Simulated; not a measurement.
All cells below were computed with r2SCAN (plane-wave PAW, no spin polarisation, atoms fixed as given).

Question: Which of them gave these results: gap on the mesh 7.65 eV, pressure -4.7 GPa, largest force 1.29 eV/Å, largest positive Bader charge +2.37 e?
A.
LuBi2BrO4 (500 eV, 7×7×3 mesh on the cell that ran, as a rule the primitive one, cold 0.0651 eV)
```cif
data_structure
_symmetry_space_group_name_H-M 'P4/mmm'
_symmetry_Int_Tables_number 123
_cell_length_a 3.8177
_cell_length_b 3.8177
_cell_length_c 9.0424
_cell_angle_alpha 90.000
_cell_angle_beta 90.000
_cell_angle_gamma 90.000
_cell_volume 131.79
loop_
_atom_site_label
_atom_site_type_symbol
_atom_site_symmetry_multiplicity
_atom_site_Wyckoff_symbol
_atom_site_fract_x
_atom_site_fract_y
_atom_site_fract_z
_atom_site_occupancy
Bi1 Bi 2 h 0.50000 0.50000 0.72850 1
O1 O 4 i 0.50000 0.00000 0.85000 1
Br1 Br 1 b 0.00000 0.00000 0.50000 1
Lu1 Lu 1 a 0.00000 0.00000 0.00000 1
```
B.
Cs2NaYF6 (500 eV, 5×5×5 mesh on the cell that ran, as a rule the primitive one, fermi-dirac 0.1 eV)
Space group Fm-3m (No. 225). a = 9.173 Å, b = 9.173 Å, c = 9.173 Å, α = 90.00°, β = 90.00°, γ = 90.00°
| atom | site | symmetry | x | y | z |
| --- | --- | --- | --- | --- | --- |
| F | 24e | 4m.m | 0.2500 | 0.0000 | 0.0000 |
| Y | 4a | m-3m | 0.0000 | 0.0000 | 0.0000 |
| Cs | 8c | -43m | 0.2500 | 0.7500 | 0.7500 |
| Na | 4b | m-3m | 0.5000 | 0.0000 | 0.0000 |
C.
CaZn2P2 (500 eV, 7×7×4 mesh on the cell that ran, as a rule the primitive one, fermi-dirac 0.1 eV)
```cif
data_structure
_symmetry_space_group_name_H-M 'P-3m1'
_symmetry_Int_Tables_number 164
_cell_length_a 4.0881
_cell_length_b 4.0881
_cell_length_c 6.9209
_cell_angle_alpha 90.000
_cell_angle_beta 90.000
_cell_angle_gamma 120.000
_cell_volume 100.17
loop_
_atom_site_label
_atom_site_type_symbol
_atom_site_symmetry_multiplicity
_atom_site_Wyckoff_symbol
_atom_site_fract_x
_atom_site_fract_y
_atom_site_fract_z
_atom_site_occupancy
Zn1 Zn 2 d 0.66667 0.33333 0.63180 1
P1 P 2 d 0.66667 0.33333 0.26060 1
Ca1 Ca 1 a 0.00000 0.00000 0.00000 1
```

Answer: B. The others gave CaZn2P2: gap 1.27 eV, -3.8 GPa; LuBi2BrO4: gap 1.89 eV, 3.3 GPa.

Origins: Cs2NaYF6, a database entry at a rescaled volume; CaZn2P2, a database entry at a rescaled volume; LuBi2BrO4, a known structure type with other elements, at an estimated volume. Caveats for one or more cells: no spin-orbit coupling, which can shift this gap by tenths of an eV.

Run times: 3 timed runs behind this (inputs of 5 to 10 atoms) took 65 to 85 s of wall time each, on one thread (processor not recorded). The program was a development build.
